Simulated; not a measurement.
A plane-wave DFT run (scalar-relativistic PAW potentials unless the input names others): input and command.

```yaml
crystal:
  lattice:
    - [4.6469849164, 0.0, 0.0]
    - [0.0, 4.6469849164, 0.0]
    - [0.0, 0.0, 4.535188893]
  atoms:
    - { symbol: In, position: [0.0, 0.0, 0.0] }
    - { symbol: In, position: [0.5, 0.5, 0.0] }
    - { symbol: P, position: [0.0, 0.5, 0.3918] }
    - { symbol: P, position: [0.5, 0.0, 0.6082] }
basis:
  ecutwfc: 500
kpoints:
  mp_grid: { grid: [10, 10, 10] }
hamiltonian:
  xc: r2scan
scf:
  occupationss: { method: gaussian, width: 0.1 }
  max_iter: 100
output:
  forces: true
  eigenvalues: true
  stress: true
```

```bash
dft run input.yaml --threads 1 --pin off --max-ram 2560MiB --backend cpu --events-out ev --progress --plain --runs-dir out
```

**Question.** What is wrong with this input?

**Answer.** The program refuses it, because of a misspelt key (the key scf.occupations typed as occupationss). With the key spelt rightly it is accepted.

Abridged log:
```
Error: YAML parse error: error: line 18 column 3: unknown field `occupationss`, expected one of max_iter, algorithm, n_extra_bands, self_checks, convergence, lower_state_search, omitted_lower_state_checks, lower_solution_reach, mixing, occupations, eigensolver, initial_density, exx
  --> <input>:18:3
   |
16 |   xc: r2scan
17 | scf:
18 |   occupationss: { method: gaussian, width: 0.1 }
   |   ^ unknown field `occupationss`, expected one of max_iter, algorithm, n_extra_bands, self_checks, convergence, lower_state_search, omitted_lower_state_checks, lower_solution_reach, mixing, occupations, eigensolver, initial_density, exx
19 |   max_iter: 100
20 | output:
   |
```